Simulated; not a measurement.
**Relaxing B2Ru**

Theory: DFT PBE, scalar-relativistic, plane waves, PAW. Run with 420 eV cutoff, 22×22×22 k-mesh, Gaussian smearing of 0.10 eV, no spin polarisation.

What was changed in Al2Ru: Al → B on all its sites, cell and atoms relaxed.

Command:

```bash
dft run input.yaml --threads 1 --pin off --max-ram 2560MiB --backend cpu --events-out ev --progress --plain --runs-dir out
```

Input:

```yaml
crystal:
  lattice:
    - [-1.3743442906, 1.3743442906, 3.4210756095]
    - [1.3743442906, -1.3743442906, 3.4210756095]
    - [1.3743442906, 1.3743442906, -3.4210756095]
  atoms:
    - { symbol: B, position: [0.6758139133, 0.6758139133, 0.0] }
    - { symbol: B, position: [0.3241860867, 0.3241860867, 0.0] }
    - { symbol: Ru, position: [0.0, 0.0, 0.0] }
basis:
  ecutwfc: 420
kpoints:
  mp_grid: { grid: [22, 22, 22] }
hamiltonian:
  xc: pbe
scf:
  occupations: { method: gaussian, width: 0.1 }
output:
  forces: true
  stress: true
  eigenvalues: true
relax:
  adjacent_minimum: "off"
  f_tol: 0.01
  max_steps: 60
  cell: { stress_tol: 0.1 }
```

F is the free energy. Steps run on the plane waves of an earlier cell, but the last one, and at times one on the way, on a freshly chosen basis, so a repeated geometry can differ a little in energy.

Steps:

```tsv
step	F − F(1) (eV)	largest force component (eV/Å)	V (Å³/atom)	P (GPa)
1	0.0000	0.049	8.616	-0.30
2	-0.0004	0.034	8.604	0.03
3	-0.0004	0.014	8.603	0.05
4	-0.0004	0.000	8.604	0.00
5	-0.0004	0.000	8.604	0.00
```

Relaxed structure:

```cif
data_structure
_symmetry_space_group_name_H-M 'P 1'
_symmetry_Int_Tables_number 1
_cell_length_a 3.9372
_cell_length_b 3.9372
_cell_length_c 3.9372
_cell_angle_alpha 139.196
_cell_angle_beta 139.196
_cell_angle_gamma 59.077
_cell_volume 25.81
loop_
_atom_site_label
_atom_site_type_symbol
_atom_site_fract_x
_atom_site_fract_y
_atom_site_fract_z
_atom_site_occupancy
B1 B 0.67655 0.67655 0.00000 1
B2 B 0.32345 0.32345 0.00000 1
Ru1 Ru 0.00000 0.00000 0.00000 1
```

Symmetry: I4/mmm, No. 139, tetragonal system. The conventional cell has a = 2.745 Å, b = 2.745 Å, c = 6.851 Å, α = 90.00°, β = 90.00°, γ = 90.00°. B (site symmetry 4mm) is surrounded by 5 B at 2.19 to 2.42 Å and 5 Ru at 2.22 to 2.29 Å. Ru (site symmetry 4/mmm) has 10 B at 2.22 to 2.29 Å as nearest neighbours.

The run converged. The run took 97 s on 1 thread of Arm Neoverse V1, with other jobs on the host, peak memory 0.65 GiB.